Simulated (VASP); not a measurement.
Runs of VASP 6.6.1 on AlRh. The structure is cubic, space group Pm-3m (No. 221). Conventional cell: a = 2.977 Å, b = 2.977 Å, c = 2.977 Å, α = 90.00°, β = 90.00°, γ = 90.00°. Rh (site symmetry m-3m) has 8 Al at 2.58 Å as nearest neighbours. Around Al (site symmetry m-3m) lie 8 Rh at 2.58 Å. The cell comes from a database or a generator and needn't be the stable form of this composition.

```tsv
task	level	cell	k mesh	cutoff (eV)	gap on the mesh (eV)	pressure (GPa)	relaxed volume (Å³/atom)
relaxation of the atoms	r2SCAN	atoms relaxed from: atoms moved at random, drawn with an rms of 0.05 Å	9 × 9 × 9	520	none	0.1	-
relaxation of cell and atoms	revTPSS	relaxed	9 × 9 × 9	600	none	0.0	13.21
relaxation of cell and atoms	r2SCAN	relaxed	9 × 9 × 9	600	none	0.0	-
relaxation of cell and atoms	r2SCAN+D3(BJ)	relaxed	9 × 9 × 9	600	none	0.0	(a)
```

Alike in all rows: potentials or basis VASP PAW PBE potentials, release 64 (Rh_pv, Al); no spin polarisation; smearing methfessel-paxton 0.1 eV.

Task: Fill in the values left out.

Result: (a) 13.01.

Caveats: the PAW data sets were made with another functional, which shifts forces and pressure a little; the relaxation stopped at its first step, so nothing moved (some runs); pairwise dispersion overbinds metals, which lowers pressure and volume (some runs).

A k mesh can miss the band edges, and the runs leave out spin-orbit coupling on Rh.

A gap of «none» marks a metal or a gap under the smearing width.

Wall time of the runs with 2 atoms in the input: r2SCAN cell relaxation, 22 s; r2SCAN+D3(BJ) cell relaxation, 56 s; revTPSS cell relaxation, 66 s; r2SCAN relaxation, 5.5 min. They ran on one MPI rank of Intel Xeon Platinum 8488C (Sapphire Rapids). Launch command: `mpirun -np 1 vasp_std > vasp.out`. The times give a sense of scale, and aren't a controlled comparison. The hosts were shared with other jobs.
